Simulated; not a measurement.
Write the native input for the program that does the following.

```yaml
Task: dielectric tensor
Functional: PBE
Potentials_or_basis: all-electron PAW datasets made for the crystal
Cutoff: 380 eV (chosen from the basis error)
k_mesh: 9 × 9 × 9
Occupations: fixed
Spin: no spin polarisation
```

The system is MoSe2.

```
CELL_PARAMETERS angstrom
1.66007 0.95844 6.85979
-1.66007 0.95844 6.85979
0.00000 -1.91688 6.85979
ATOMIC_POSITIONS crystal
Mo 0.66676 0.66676 0.66676
Se 0.25306 0.25306 0.25306
Se 0.41384 0.41384 0.41384
```

Measurements of this composition are mostly on another form, of space group No. 194.

One way to write it, as run:

input.yaml

```yaml
crystal:
  lattice:
    - [1.6600684646, 0.9584409749, 6.859786385]
    - [-1.6600684646, 0.9584409749, 6.859786385]
    - [0.0, -1.9168819498, 6.859786385]
  atoms:
    - { symbol: Mo, position: [0.66675996, 0.66675996, 0.66675996] }
    - { symbol: Se, position: [0.25306245, 0.25306245, 0.25306245] }
    - { symbol: Se, position: [0.41384459, 0.41384459, 0.41384459] }
kpoints:
  mp_grid: { grid: [9, 9, 9] }
scf:
  occupations: { method: fixed }
hamiltonian:
  xc: pbe
  pseudopotentials: { kind: all_electron, datasets: crystal }
output: {}
dielectric: {}
```

Potentials or basis: all-electron PAW datasets made for the crystal.

Command:

```sh
$ dft run input.yaml --threads 2 --pin off --max-ram 6144MiB --backend cpu --events-out ev --progress --plain --runs-dir out
```

It gave:

| Property | Result |
| --- | --- |
| Band gap on the k mesh | 1.18 eV, indirect (least direct gap 1.43 eV) |
| Electronic dielectric tensor (diagonal) | 15.75, 15.75, 5.82 |
| Born charges (mean of the diagonal) | Mo -1.41; Se +0.70, +0.71 e |

Caveat: an odd mesh through Γ misses points on the zone boundary, where band edges often lie.

Wall time 8.4 min on 2 threads of AMD EPYC 7R13 Processor (Zen 3), on a shared host, peak memory 3 GiB.
